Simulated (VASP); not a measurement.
Input of a VASP 6.6.1 run:

Contents of INCAR:

```
PREC     = Accurate       # precision mode
ENCUT    = 600            # plane-wave cutoff, eV
EDIFF    = 1E-6           # SCF threshold, eV
ISMEAR   = -1             # smearing method
SIGMA    = 0.05           # smearing width, eV
LREAL    = F              # projectors in reciprocal space
LASPH    = T              # aspherical terms in the spheres
NELM     = 100            # most SCF steps
ALGO     = Fast           # electronic algorithm
ISIF     = 3              # what is computed and relaxed
LWAVE    = F              # write WAVECAR
LCHARG   = F              # write CHGCAR
GGA      = PE             # functional
IBRION   = 2              # ionic algorithm
NSW      = 60             # ionic steps
EDIFFG   = -0.02          # ionic threshold
```

KPOINTS

```
regular mesh
0
Gamma
  6 6 6
```

Contents of POSCAR:

```
Cu2O
1.0
    4.2600000000      0.0000000000      0.0000000000
    0.0000000000      4.2600000000      0.0000000000
    0.0000000000      0.0000000000      4.2600000000
Cu O
4 2
Direct
    0.7500000000      0.2500000000      0.7500000000
    0.7500000000      0.7500000000      0.2500000000
    0.2500000000      0.7500000000      0.7500000000
    0.2500000000      0.2500000000      0.2500000000
    0.5000000000      0.5000000000      0.5000000000
    0.0000000000      0.0000000000      0.0000000000
```

Potentials or basis: VASP PAW PBE potentials, release 64 (Cu, O).

Command:

```console
$ cat potpaw_PBE.64/Cu/POTCAR potpaw_PBE.64/O/POTCAR > POTCAR
$ mpirun -np 1 vasp_std > vasp.out
```

Predict the band gap on the k mesh.

0.47 eV, direct.

Predict the space group after relaxing (to 0.05 Å).

Pn-3m (No. 224).

What does it give for the relaxed cell?

a = 4.307 Å, b = 4.307 Å, c = 4.307 Å, α = 90.00°, β = 90.00°, γ = 90.00°.

Step by step:
```csv
step,energy change (eV),largest force (eV/Å),pressure (GPa),volume (Å³)
1,0.0000,0.0000,3.99,77.31
2,-0.0271,0.0000,-1.42,80.95
3,-0.0315,0.0000,0.03,79.92
```

A k mesh can miss the band edges. Expect the measured gap to be larger: semilocal functionals such as PBE lack the derivative discontinuity.

The PBE cell relaxation behind this (6 atoms in its input) took 2.6 min (wall time) on one MPI rank of Intel Xeon Platinum 8559C (Emerald Rapids). The host was shared, so the time is rough.
